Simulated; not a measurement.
Single points with r2SCAN, PAW, spin-restricted, at the geometries given.

**Question.** Rank them by formation energy per atom at these unrelaxed geometries, against the elements' usual phases, most negative first.
A.
LaRh2 (500 eV, 8×8×8 mesh on the cell that ran, as a rule the primitive one, gaussian 0.1205 eV)
```
Rh La
1.0
     0.00000    3.86534    3.86534
     3.86534    0.00000    3.86534
     3.86534    3.86534    0.00000
Rh La
4 2
Direct
  0.62500 0.62500 0.62500
  0.12500 0.62500 0.62500
  0.62500 0.62500 0.12500
  0.62500 0.12500 0.62500
  0.00000 0.00000 0.00000
  0.25000 0.25000 0.25000
```
B.
LaAl2 (500 eV, 7×7×7 mesh on the cell that ran, as a rule the primitive one, fermi-dirac 0.1 eV)
Space group Fd-3m:1 (No. 227). a = 8.073 Å, b = 8.073 Å, c = 8.073 Å, α = 90.00°, β = 90.00°, γ = 90.00°
| atom | site | symmetry | x | y | z |
| --- | --- | --- | --- | --- | --- |
| Al | 16c | .-3m | 0.1250 | 0.1250 | 0.1250 |
| La | 8b | -43m | 0.0000 | 0.0000 | 0.5000 |
C.
LiF (500 eV, 11×11×11 mesh on the cell that ran, as a rule the primitive one, fermi-dirac 0.1 eV)
```
Li F
1.0
     0.00000    2.04381    2.04381
     2.04381    0.00000    2.04381
     2.04381    2.04381    0.00000
Li F
1 1
Direct
  0.00000 0.00000 0.00000
  0.50000 0.50000 0.50000
```

**Answer.** C (-3.16 eV), A (-0.72 eV), B (-0.54 eV).

Origins: LaRh2, a known structure type with other elements, at an estimated volume; LiF, a database entry at a rescaled volume; LaAl2, a known structure type with other elements, at an estimated volume.

Cost: 3 timed runs behind this (inputs of 2 to 6 atoms) took 7.3 to 59 s of wall time each, on one thread of Intel Xeon Platinum 8259CL (Skylake/Cascade Lake), where recorded. Launch command of the longest: `dft run input.yaml --threads 1 --pin off --max-ram 2560MiB --backend cpu --events-out ev --progress --plain --runs-dir out`. Some hosts were shared, and the program was a development build.
